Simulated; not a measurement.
139La nuclear quadrupole resonance in La2Zr2O7

Cell: a measured structure from the Crystallography Open Database (COD), ions relaxed with PBE at fixed cell.

```cif
data_structure
_symmetry_space_group_name_H-M 'P 1'
_symmetry_Int_Tables_number 1
_cell_length_a 7.6269
_cell_length_b 7.6269
_cell_length_c 7.6269
_cell_angle_alpha 60.000
_cell_angle_beta 60.000
_cell_angle_gamma 60.000
_cell_volume 313.70
loop_
_atom_site_label
_atom_site_type_symbol
_atom_site_fract_x
_atom_site_fract_y
_atom_site_fract_z
_atom_site_occupancy
La1 La 0.12500 0.12500 0.12500 1
La2 La 0.62500 0.12500 0.12500 1
La3 La 0.12500 0.12500 0.62500 1
La4 La 0.12500 0.62500 0.12500 1
Zr5 Zr 0.62500 0.62500 0.62500 1
Zr6 Zr 0.12500 0.62500 0.62500 1
Zr7 Zr 0.62500 0.62500 0.12500 1
Zr8 Zr 0.62500 0.12500 0.62500 1
O9 O 0.70743 0.29257 0.29257 1
O10 O 0.54257 0.95743 0.54257 1
O11 O 0.29257 0.70743 0.70743 1
O12 O 0.95743 0.54257 0.95743 1
O13 O 0.29257 0.70743 0.29257 1
O14 O 0.54257 0.54257 0.95743 1
O15 O 0.70743 0.29257 0.70743 1
O16 O 0.95743 0.95743 0.54257 1
O17 O 0.54257 0.95743 0.95743 1
O18 O 0.29257 0.29257 0.70743 1
O19 O 0.95743 0.54257 0.54257 1
O20 O 0.70743 0.70743 0.29257 1
O21 O 0.00000 0.00000 0.00000 1
O22 O 0.25000 0.25000 0.25000 1
```

Atom numbers follow the list; atoms alike are taken as one site, whose name carries the number of the first.

The numbers come from a DFT calculation (PBE, plane waves and PAW, scalar-relativistic, 420 eV cutoff, Γ-centred 4×4×4 k-points, Fermi–Dirac smearing 0.02 eV).

139La: I = 7/2, Q = 206.0 mb (year-2017 value). Static lattice, zero field.

Task: The simulated lines lie at 5.60, 11.2, 16.8 MHz. What are |C_Q|, η and |V_zz| at La?

Result: For I = 7/2 and η = 0 the lines are |C_Q|/14 times 1, 2 and 3; η shifts the lowest up most. Here |C_Q| = 78.4 MHz, η = 0.00 and |V_zz| = 15.73 × 10²¹ V/m². The calculation gives V_zz negative; the lines don't show the sign. The site has 8 O at 2.34–2.63 Å.

An axis of threefold or higher order runs through La, so V_zz lies along it and η is zero.

Without spin–orbit coupling (the program notes it for La) the gradients can shift by some per cent, and by up to a factor of two, as the program warns.

The relaxation (4 steps) took 1.8 min of wall time (1.8 min of CPU time) and 0.76 GiB at its peak, on 1 thread of Arm Neoverse V1 (aarch64; 8 cores open to the job, memory cap 3.0 GiB, no GPU), a shared host with a load of 0.7 a core.
